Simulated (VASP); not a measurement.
# TaW (Cmmm) in VASP: reference runs, part 2 of 2

VASP 6.6.1. The steps go on from the part before.

## (4) Equation of state, PBEsol, 16.16 Å³/atom (volume scaled by 0.96)

The input, INCAR:

```
PREC = Accurate
ENCUT = 520
EDIFF = 1E-7
ISMEAR = -1
SIGMA = 0.05
LREAL = F
LASPH = T
NELM = 100
ALGO = Normal
ISIF = 2
LWAVE = F
LCHARG = F
GGA = PS
NBANDS = 20
```

The input, KPOINTS:

```
Automatic mesh
0
Gamma
  10 10 6
```

The input, POSCAR:

```
TaW
1.0
    1.5923135646     -2.2758456576      0.0000000000
    1.5923135646      2.2758456576      0.0000000000
    0.0000000000      0.0000000000      4.4602909406
W Ta
1 1
Direct
    0.5000000000      0.5000000000      0.5000000000
    0.0000000000      0.0000000000      0.0000000000
```

Potentials or basis: VASP PAW PBE potentials, release 64 (W_sv, Ta_pv).

Command:

```
> cat potpaw_PBE.64/W_sv/POTCAR potpaw_PBE.64/Ta_pv/POTCAR > POTCAR
> mpirun -np 1 vasp_std > vasp.out
```

OUTCAR:

```text
PREC = Accurate
   ENCUT = 520
   EDIFF = 1E-7
   ISMEAR = -1
   LREAL = F
   LASPH = T
   NELM = 100
   ISIF = 2
   GGA = PS

 Found    124 irreducible k-points:

 Following reciprocal coordinates:
            Coordinates               Weight
  0.000000  0.000000  0.000000      1.000000
  0.100000  0.000000  0.000000      4.000000
  0.200000  0.000000  0.000000      4.000000
  0.300000  0.000000  0.000000      4.000000
  0.400000 -0.000000  0.000000      4.000000
  0.500000  0.000000  0.000000      2.000000
   k-points           NKPTS =    124   k-points in BZ     NKDIM =    124   number of bands    NBANDS=     20
   number of dos      NEDOS =    301   number of ions     NIONS =      2
   total plane-waves  NPLWV =  20736
   dimension x,y,z NGX =    24 NGY =   24 NGZ =   36
   dimension x,y,z NGXF=    48 NGYF=   48 NGZF=   72
   ions per type =               1   1
   NGX,Y,Z   is equivalent  to a cutoff of  14.36, 14.36, 13.42 a.u.
   NGXF,Y,Z  is equivalent  to a cutoff of  28.73, 28.73, 26.84 a.u.
 SYSTEM =  unknown system
   PREC   = accura    normal or accurate (medium, high low for compatibility)
   ISTART =      0    job   : 0-new  1-cont  2-samecut
   ICHARG =      2    charge: 1-file 2-atom 10-const
[... 51 lines left out ...]
  free energy    TOTEN  =       -26.48111775 eV

  energy without entropy =      -26.46769367  energy(sigma->0) =      -26.47440571

 E-fermi :   8.2501     XC(G=0): -13.4684

 val. band max:        8.2500100461   @ k =  -0.4000   0.3000   0.5000
 cond. band min:       8.2654129625   @ k =  -0.1000   0.1000   0.3333
 fundamental gap:      0.0154029163
 Fermi energy:         8.2500519249

 k-point     1 :       0.0000    0.0000    0.0000
  band No.  band energies     occupation
      1     -65.0124      2.00000
      2     -29.4033      2.00000
      3     -28.9290      2.00000
      4     -28.7258      2.00000
      5     -25.0831      2.00000
      6     -24.6555      2.00000
[... 127 lines left out ...]
     19      17.3261      0.00000
     20      19.9628      0.00000

 [... further k-points ...]

------------------------ aborting loop because EDIFF is reached ----------------------------------------

  FORCE on cell =-STRESS in cart. coord.  units (eV):
  Direction    XX          YY          ZZ          XY          YZ          ZX
  --------------------------------------------------------------------------------------
  -------------------------------------------------------------------------------------
  Total        1.3505398      1.1007703      1.3833764     -0.0000000      0.0000000      0.0000000
  in kB       66.9350194     54.5560217     68.5624557     -0.0000000      0.0000000      0.0000000
  external PRESSURE =      63.3511656 kB  Pullay stress =       0.0000000 kB

 VOLUME and BASIS-vectors are now :
 -----------------------------------------------------------------------------
  energy-cutoff  :      520.00
  volume of cell :       32.33
      direct lattice vectors                 reciprocal lattice vectors
     1.592313565 -2.275845658  0.000000000     0.314008504 -0.219698554  0.000000000
     1.592313565  2.275845658  0.000000000     0.314008504  0.219698554  0.000000000
     0.000000000  0.000000000  4.460290941     0.000000000  0.000000000  0.224200621

 POSITION                                       TOTAL-FORCE (eV/Angst)
 -----------------------------------------------------------------------------------
      1.59231      0.00000      2.23015         0.000000      0.000000      0.000000
      0.00000      0.00000      0.00000        -0.000000      0.000000      0.000000
 -----------------------------------------------------------------------------------
    total drift:                                0.000000      0.000000     -0.000000

  FREE ENERGIE OF THE ION-ELECTRON SYSTEM (eV)
  ---------------------------------------------------
  free  energy   TOTEN  =       -26.4811177537 eV

  energy  without entropy=      -26.4676936679  energy(sigma->0) =      -26.47440571
```

OSZICAR:

```text
N       E                     dE             d eps       ncg     rms          rms(c)
DAV:   1     0.234144171678E+03    0.23414E+03   -0.14440E+04  4976   0.136E+03
DAV:   2    -0.204721630223E+02   -0.25462E+03   -0.24927E+03  5520   0.414E+02
DAV:   3    -0.275875774398E+02   -0.71154E+01   -0.70058E+01  5760   0.683E+01
DAV:   4    -0.276437038781E+02   -0.56126E-01   -0.56085E-01  5616   0.644E+00
DAV:   5    -0.276442162644E+02   -0.51239E-03   -0.51238E-03  5620   0.618E-01    0.271E+01
DAV:   6    -0.267772666320E+02    0.86695E+00   -0.21554E+00  5644   0.108E+01    0.116E+01
DAV:   7    -0.266289595271E+02    0.14831E+00   -0.22070E+00  5636   0.726E+00    0.357E+00
DAV:   8    -0.264842099567E+02    0.14475E+00   -0.82338E-01  5580   0.469E+00    0.841E-01
DAV:   9    -0.264811648303E+02    0.30451E-02   -0.13784E-02  5576   0.908E-01    0.325E-01
DAV:  10    -0.264811273602E+02    0.37470E-04   -0.43211E-04  6060   0.199E-01    0.869E-02
DAV:  11    -0.264811171416E+02    0.10219E-04   -0.52385E-05  5576   0.678E-02    0.550E-02
DAV:  12    -0.264811180652E+02   -0.92360E-06   -0.42851E-06  6052   0.153E-02    0.952E-03
DAV:  13    -0.264811178655E+02    0.19970E-06   -0.57332E-07  5620   0.545E-03    0.450E-03
DAV:  14    -0.264811177423E+02    0.12319E-06   -0.84157E-08  3024   0.220E-03    0.473E-04
DAV:  15    -0.264811177537E+02   -0.11371E-07   -0.70791E-09  2844   0.691E-04
   1 F= -.26481118E+02 E0= -.26474406E+02  d E =-.134241E-01
```

stdout:

```text
POSCAR found type information on POSCAR W Ta
 POSCAR found :  2 types and       2 ions
 scaLAPACK will be used
 -----------------------------------------------------------------------------
|                                                                             |
|                                                                             |
|     You enforced a specific xc type in the INCAR file but a different       |
|     I HOPE YOU KNOW WHAT YOU ARE DOING!                                     |
|                                                                             |
 -----------------------------------------------------------------------------

 LDA part: xc-table for (Slater+PW92), standard interpolation
 POSCAR, INCAR and KPOINTS ok, starting setup
 FFT: planning ... GRIDC
 FFT: planning ... GRID_SOFT
 FFT: planning ... GRID
 WAVECAR not read
 entering main loop
```

Run time: 45 s. Hardware: 1 thread of AMD EPYC 9R45 (Zen 5), shared host; peak memory 0.18 GiB.

What came out:

```yaml
Free_energy: -26.4811 eV
Pressure: 6.3 GPa
Band_gap_on_the_k_mesh: none (metal or under the smearing width)
```

Caveat: the PAW data sets were made with another functional, which shifts forces and pressure a little.

## (5) Equation of state, PBEsol, 16.50 Å³/atom (volume scaled by 0.98)

INCAR is that of step 4.

KPOINTS is that of step 4.

The input, POSCAR:

```
TaW
1.0
    1.6032953845     -2.2915416408      0.0000000000
    1.6032953845      2.2915416408      0.0000000000
    0.0000000000      0.0000000000      4.4910525399
W Ta
1 1
Direct
    0.5000000000      0.5000000000      0.5000000000
    0.0000000000      0.0000000000      0.0000000000
```

Command:

```
> cat potpaw_PBE.64/W_sv/POTCAR potpaw_PBE.64/Ta_pv/POTCAR > POTCAR
> mpirun -np 1 vasp_std > vasp.out
```

Wall time 44 s (1 thread of AMD EPYC 9R45 (Zen 5), shared host); peak memory 0.19 GiB.

The run converged. Its results:

```yaml
Free_energy: -26.4957 eV
Pressure: 0.6 GPa
Band_gap_on_the_k_mesh: none (metal or under the smearing width)
```

Caveat: the PAW data sets were made with another functional, which shifts forces and pressure a little.

## (6) Equation of state, PBEsol, 17.17 Å³/atom (volume scaled by 1.02)

INCAR is that of step 5.

KPOINTS is that of step 5.

The input, POSCAR:

```
TaW
1.0
    1.6248186962     -2.3223042598      0.0000000000
    1.6248186962      2.3223042598      0.0000000000
    0.0000000000      0.0000000000      4.5513423185
W Ta
1 1
Direct
    0.5000000000      0.5000000000      0.5000000000
    0.0000000000      0.0000000000      0.0000000000
```

Potentials or basis: VASP PAW PBE potentials, release 64 (W_sv, Ta_pv).

Command:

```
> cat potpaw_PBE.64/W_sv/POTCAR potpaw_PBE.64/Ta_pv/POTCAR > POTCAR
> mpirun -np 1 vasp_std > vasp.out
```

It took 44 s on 1 thread of AMD EPYC 9R45 (Zen 5), shared host; peak memory 0.19 GiB.

It converged, with:

* Free energy: -26.4581 eV
* Pressure: -9.3 GPa
* Band gap on the k mesh: none (metal or under the smearing width)

Caveat: the PAW data sets were made with another functional, which shifts forces and pressure a little.

## (7) Equation of state, PBEsol, 17.51 Å³/atom (volume scaled by 1.04)

INCAR is that of step 6.

KPOINTS is that of step 6.

The input, POSCAR:

```
TaW
1.0
    1.6353697626     -2.3373845802      0.0000000000
    1.6353697626      2.3373845802      0.0000000000
    0.0000000000      0.0000000000      4.5808973175
W Ta
1 1
Direct
    0.5000000000      0.5000000000      0.5000000000
    0.0000000000      0.0000000000      0.0000000000
```

Command:

```
> cat potpaw_PBE.64/W_sv/POTCAR potpaw_PBE.64/Ta_pv/POTCAR > POTCAR
> mpirun -np 1 vasp_std > vasp.out
```

Run time: 44 s. Hardware: 1 thread of AMD EPYC 9R45 (Zen 5), shared host; peak memory 0.19 GiB.

It converged, with:

- Free energy: -26.4102 eV
- Pressure: -13.5 GPa
- Band gap on the k mesh: none (metal or under the smearing width)

Caveat: the PAW data sets were made with another functional, which shifts forces and pressure a little.

## (8) Equation of state, PBEsol, 17.85 Å³/atom (volume scaled by 1.06)

INCAR is that of step 7.

KPOINTS is that of step 7.

The input, POSCAR:

```
TaW
1.0
    1.6457864113     -2.3522727815      0.0000000000
    1.6457864113      2.3522727815      0.0000000000
    0.0000000000      0.0000000000      4.6100757941
W Ta
1 1
Direct
    0.5000000000      0.5000000000      0.5000000000
    0.0000000000      0.0000000000      0.0000000000
```

Command:

```
> cat potpaw_PBE.64/W_sv/POTCAR potpaw_PBE.64/Ta_pv/POTCAR > POTCAR
> mpirun -np 1 vasp_std > vasp.out
```

Run time: 44 s. Hardware: 1 thread of AMD EPYC 9R45 (Zen 5), shared host; peak memory 0.19 GiB.

The run converged. Its results:

| Property | Result |
| --- | --- |
| Free energy | -26.3454 eV |
| Pressure | -17.3 GPa |
| Band gap on the k mesh | none (metal or under the smearing width) |

Caveat: the PAW data sets were made with another functional, which shifts forces and pressure a little.

## (9) Single point, PBEsol (atoms moved at random, drawn with an rms of 0.05 Å)

Edit INCAR of step 8 so:

```diff
@@ -11,4 +11,6 @@
 LWAVE = F
-LCHARG = F
+LCHARG = T
 GGA = PS
+LELF = T
+LVHAR = T
 NBANDS = 20
```

KPOINTS is that of step 8.

The input, POSCAR:

```
TaW
1.0
    1.6141287900     -2.3070255000      0.0000000000
    1.6141287900      2.3070255000      0.0000000000
    0.0000000000      0.0000000000      4.5213984100
W Ta
1 1
Direct
    0.5056840000      0.5118420000      0.5107140000
    0.0022800000      0.0086190000      0.0072800000
```

Potentials or basis: VASP PAW PBE potentials, release 64 (W_sv, Ta_pv).

Command:

```
> cat potpaw_PBE.64/W_sv/POTCAR potpaw_PBE.64/Ta_pv/POTCAR > POTCAR
> mpirun -np 1 vasp_std > vasp.out
```

It took 1.8 min on 1 thread of AMD EPYC 9R45 (Zen 5), shared host; peak memory 0.29 GiB.

It converged, with:

* Free energy: -26.4854 eV
* Pressure: -4.6 GPa
* Largest force: 0.206 eV/Å
* Band gap on the k mesh: none (metal or under the smearing width)

Forces in eV/Å, atoms in the order of the input:
```
W   -0.099  0.003 -0.180
Ta   0.099 -0.003  0.180
```

Stress tensor (GPa, compression positive):
```
-4.20  0.00  0.02
 0.00 -5.23  0.00
 0.02  0.00 -4.36
```

Levels at points of the mesh, in eV from the Fermi level:
| k point | band 10 | band 11 | band 12 | band 13 | band 14 | band 15 | band 16 | band 17 |
| --- | --- | --- | --- | --- | --- | --- | --- | --- |
| (0.00, 0.00, 0.00) | -2.23 | -0.09 | 0.08 | 0.40 | 1.73 | 2.80 | 3.02 | 4.03 |
| (0.50, 0.00, 0.00) | -2.13 | -1.63 | -1.20 | -0.81 | 2.32 | 3.55 | 3.70 | 5.18 |
| (0.00, 0.50, 0.00) | -2.13 | -1.63 | -1.20 | -0.81 | 2.32 | 3.55 | 3.70 | 5.18 |
| (0.50, 0.50, 0.00) | -4.46 | -2.26 | 1.37 | 3.50 | 4.58 | 5.62 | 6.39 | 6.70 |
| (0.00, 0.00, 0.50) | -1.57 | -0.86 | -0.59 | -0.12 | 2.06 | 2.10 | 2.88 | 3.40 |
| (0.50, 0.00, 0.50) | -2.40 | -1.99 | 1.35 | 1.77 | 2.99 | 3.20 | 4.43 | 5.02 |
| (0.00, 0.50, 0.50) | -2.40 | -1.99 | 1.35 | 1.77 | 2.99 | 3.20 | 4.43 | 5.02 |
| (0.50, 0.50, 0.50) | -2.63 | -2.26 | 0.16 | 0.80 | 1.12 | 1.83 | 5.74 | 7.69 |

Caveat: the PAW data sets were made with another functional, which shifts forces and pressure a little. The run has no spin-orbit coupling, so splittings on Ta, W are missing.

## (10) Equation of state, PBEsol

Potentials or basis: VASP PAW PBE potentials, release 64 (W_sv, Ta_pv).

This step only gathers the single runs of the series.

Results:

| Item | Value |
| --- | --- |
| Equilibrium volume | 16.54 Å³/atom |
| Bulk modulus at fixed shape and positions | 265 GPa |
| Pressure derivative of the bulk modulus | 4.1 |

Energy against volume, from the lowest point:
```tsv
volume (Å³/atom)	energy (meV/atom)
15.827	27.37
16.163	7.30
16.500	0.00
16.837	4.22
17.174	18.81
17.510	42.75
17.847	75.13
```

Caveat: the cell was scaled at fixed shape and fractional positions, which overstates the stiffness of a crystal with free parameters, most of all of layers and chains; the PAW data sets were made with another functional, which shifts forces and pressure a little. Spin-orbit coupling is left out, which matters for the levels of Ta, W.

## (11) Summary

```tsv
task	cell	gap on the mesh (eV)	pressure (GPa)
single point	as given	none	-4.6
single point	atoms moved at random, drawn with an rms of 0.05 Å	none	-4.6
equation of state	as given	-	-
```

Alike in all rows: level PBEsol; potentials or basis VASP PAW PBE potentials, release 64 (W_sv, Ta_pv); no spin polarisation; k mesh 10 × 10 × 6; cutoff (eV) 520; smearing fermi-dirac 0.05 eV.

Caveats: the PAW data sets were made with another functional, which shifts forces and pressure a little; the cell was scaled at fixed shape and fractional positions, which overstates the stiffness of a crystal with free parameters, most of all of layers and chains (some runs).

Total energies depend on the potentials used, so only differences within one code and one set of settings carry meaning.
